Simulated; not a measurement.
The system is CsBr.

```
Cs Br
1.0
     0.00000    3.66104    3.66104
     3.66104    0.00000    3.66104
     3.66104    3.66104    0.00000
Cs Br
1 1
Direct
  0.00000 0.00000 0.00000
  0.50000 0.50000 0.50000
```

The cell comes from a database or a generator and needn't be the stable form of this composition.

* Program: an electronic-structure code
* Task: relaxation of cell and atoms
* Functional: RPBE
* Potentials or basis: all-electron LAPW, scalar-relativistic
* Basis error allowed: 0.001 eV/atom
* k mesh: 6 × 6 × 6
* Occupations: fermi-dirac, width 0.05 eV
* Spin: no spin polarisation

At the start: volume 49.07 Å³/atom.

Problem. How do energy, volume and symmetry change on relaxing?

Solution. Over 5 steps the energy falls by 25.5 meV/atom and the volume is 55.73 Å³/atom (+13.6 %); space group Fm-3m (No. 225, to 0.05 Å).

Step by step:
```
step  energy change (eV)  largest force (eV/Å)  volume (Å³)
   1              0.0000                0.0000        98.14
   2             -0.0306                0.0000       102.74
   3             -0.0501                0.0000       109.80
   4             -0.0509                0.0000       111.45
   5             -0.0509                0.0000       111.45
```

Final structure:
```cif
data_structure
_symmetry_space_group_name_H-M 'P 1'
_symmetry_Int_Tables_number 1
_cell_length_a 5.4018
_cell_length_b 5.4018
_cell_length_c 5.4018
_cell_angle_alpha 60.000
_cell_angle_beta 60.000
_cell_angle_gamma 60.000
_cell_volume 111.45
loop_
_atom_site_label
_atom_site_type_symbol
_atom_site_fract_x
_atom_site_fract_y
_atom_site_fract_z
_atom_site_occupancy
Cs1 Cs 0.00000 0.00000 0.00000 1
Br1 Br 0.50000 0.50000 0.50000 1
```

The RPBE cell relaxation behind this (2 atoms in its input) needed 22 s of wall time on one thread of Arm Neoverse N1, with a peak memory of 0.25 GiB. Launch command: `dft run input.yaml --threads 1 --pin off --max-ram 3072MiB --backend cpu --events-out ev --progress --plain --runs-dir out`. The host was shared with other jobs. The program was a development build.
